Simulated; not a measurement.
HgS:

```
Hg S
1.0
     0.00000    2.79076    2.79076
     2.79076    0.00000    2.79076
     2.79076    2.79076    0.00000
Hg S
1 1
Cartesian
  0.0000 0.0000 0.0000
  2.7908 2.7908 2.7908
```

Measurements of this composition are mostly on another form, of space group No. 152.

Base run:

```yaml
Program: an electronic-structure code
Functional: PBEsol
Potentials_or_basis: all-electron LAPW, relativistic spinors
Cutoff: 202 eV (chosen from the basis error)
Basis_error_allowed: 0.001 eV/atom
k_mesh: 6 × 6 × 6
Occupations: fermi-dirac, width 0.05 eV
Spin: spin-orbit coupling, no magnetisation
```

Its results: pressure -5.3 GPa.

Q: The run is repeated on the same cell with these changes: potentials or basis from all-electron LAPW, relativistic spinors to all-electron LAPW, scalar-relativistic; spin from spin-orbit coupling, no magnetisation to no spin polarisation. What comes out?

A: Pressure -4.6 GPa.

Caveats: the k mesh is thin for a metal, which can move the energy by tens of meV per atom.

Wall-clock times with 2 atoms in the input: PBEsol band structure, 3.5 s; PBEsol band structure with spin-orbit coupling, 24 s. They ran on one thread of AMD EPYC 9R45 (Zen 5). This isn't a like-for-like benchmark. The hosts were shared with other jobs. The program was a development build.
